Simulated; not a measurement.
**GeS: one atom moved over a plane**

Theory: DFT PBEsol, scalar-relativistic, plane waves, PAW. The runs took a 350 eV cutoff, a Γ-centred 10×10×10 mesh and Gaussian smearing (0.05 eV). No spin polarisation. Energies are free energies at this smearing, counted from the undisturbed cell; pressure is positive in compression.

Reference structure (as given, not relaxed at this level; it stands at -1.8 GPa; this form isn't the usual structure):

```xyz
4
Lattice="1.9341 -5.5290 0.0000 1.9341 5.5290 0.0000 0.0000 0.0000 3.8618" Properties=species:S:1:pos:R:3 pbc="T T T"
Ge    1.9341   -3.9997    0.9654
Ge    1.9341    3.9997    2.8963
S     1.9341   -1.6487    0.9654
S     1.9341    1.6487    2.8963
```

The cell holds layers and no dispersion correction was added, so their binding is poorly described.

Atom 1 (Ge) is moved by p along (0.707, 0.707, 0.000) and q along (0.000, 0.000, 1.000) (Å), all else fixed. Points are written (p, q).

p was sampled at -0.300, -0.150, 0.000, 0.150, 0.300 and q at -0.300, -0.150, 0.000, 0.150, 0.300.

Where on the computed points is the energy highest, and how high?

At (0.300, -0.300), (0.300, 0.300): 0.28 eV/cell.

Away from (0, 0), which computed point is lowest?

(0.000, -0.150), (0.000, 0.150): -0.01 eV/cell.

The map, in eV/cell:

| p \ q | -0.300 | -0.150 | 0.000 | 0.150 | 0.300 |
| --- | --- | --- | --- | --- | --- |
| -0.300 | 0.09 | 0.07 | 0.08 | 0.07 | 0.09 |
| -0.150 | 0.02 | 0.01 | 0.02 | 0.01 | 0.02 |
| 0.000 | 0.00 | -0.01 | 0.00 | -0.01 | 0.00 |
| 0.150 | 0.07 | 0.06 | 0.06 | 0.06 | 0.07 |
| 0.300 | 0.28 | 0.25 | 0.25 | 0.25 | 0.28 |

Cost: 15 runs of about 4.3 core-minutes in all, on AMD EPYC 9R45 (Zen 5) (shared hosts).